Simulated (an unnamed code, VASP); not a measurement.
This is a calculation of Co for the unnamed code.

input.yaml

```yaml
crystal:
  lattice:
    - [2.4371717178, 0.0, 0.0]
    - [-1.2185858589, 2.110652621, 0.0]
    - [0.0, 0.0, 7.978919943]
  atoms:
    - { symbol: Co, position: [0.6666666667, 0.3333333333, 0.75], spin: 2.0 }
    - { symbol: Co, position: [0.0, 0.0, 0.5], spin: 2.0 }
    - { symbol: Co, position: [0.3333333333, 0.6666666667, 0.25], spin: 2.0 }
    - { symbol: Co, position: [0.0, 0.0, 0.0], spin: 2.0 }
hamiltonian:
  xc: pbesol
  pseudopotentials: { kind: paw }
magnetization:
  spin_polarized: true
kpoints:
  mp_grid: { grid: [12, 12, 4] }
scf:
  occupations: { method: fermi_dirac, width: 0.05 }
output:
  forces: true
  stress: true
  eigenvalues: true
```

Potentials or basis: unnamed-code PAW.

The run is started by

```sh
$ dft run input.yaml --threads 1 --pin off --max-ram 3584MiB --backend cpu --events-out ev --progress --plain --runs-dir out
```

Problem. Translate it to VASP 6.6.1. Potentials there: VASP PAW PBE potentials, release 64 (Co).

Solution. As run (the cutoff follows the program's own potentials):

The input INCAR:

```
  ALGO = Normal
  EDIFF = 1E-7
  ENCUT = 520
  GGA = PS
  ISIF = 2
  ISMEAR = -1
  ISPIN = 2
  LASPH = T
  LCHARG = F
  LMAXMIX = 4
  LORBIT = 11
  LREAL = F
  LWAVE = F
  MAGMOM = 2 2 2 2
  NBANDS = 30
  NELM = 100
  PREC = Accurate
  SIGMA = 0.05
```

KPOINTS

```
k-points
0
Gamma
  12 12 4
```

The input POSCAR:

```
Co
1.0
    2.4371717178      0.0000000000      0.0000000000
   -1.2185858589      2.1106526210      0.0000000000
    0.0000000000      0.0000000000      7.9789199430
Co
4
Direct
    0.6666666667      0.3333333333      0.7500000000
    0.0000000000      0.0000000000      0.5000000000
    0.3333333333      0.6666666667      0.2500000000
    0.0000000000      0.0000000000      0.0000000000
```

Potentials or basis: VASP PAW PBE potentials, release 64 (Co).

Launch:

```sh
$ cat potpaw_PBE.64/Co/POTCAR > POTCAR
$ mpirun -np 1 vasp_std > vasp.out
```

Both were run:

|  | VASP | unnamed code | unnamed code less VASP |
| --- | --- | --- | --- |
| gap on the k mesh at the Fermi level (eV) | none | none | - |
| pressure (GPa) | 2.4 | 3.5 | +1.10 |
| largest component of the traceless stress (GPa) | 2.59 | 2.69 | +0.108 |
| net moment per atom (μB) | 1.58 | 1.59 | +0.011 |
| size of the moment on the site where the two differ most (μB) | 1.59 | 1.66 | +0.067 |

Site moments also hang on the region over which each program counts them. A gap of «none» marks a metal or a gap that the smearing closes. With one functional, cell and mesh, what is left measures potentials, basis and numerics. The two sets of potentials don't hold the same shells in valence.

Caveats: the PAW data sets were made with another functional, which shifts forces and pressure a little (VASP); the PAW data sets come from PBE, with cores solved anew for the run's functional, which leaves a small shift of forces and pressure (unnamed code).

How long it took:

- unnamed code: 13 s of wall time on 1 thread of an Intel Xeon at 2.3 GHz, started by `dft run input.yaml --threads 1 --pin off --max-ram 3584MiB --backend cpu --events-out ev --progress --plain --runs-dir out`.

Each time is that of a single run on a host shared with other jobs, which can slow it. A run may also have computed things that aren't shown. The unnamed code was a development build. These times show the scale of the cost.
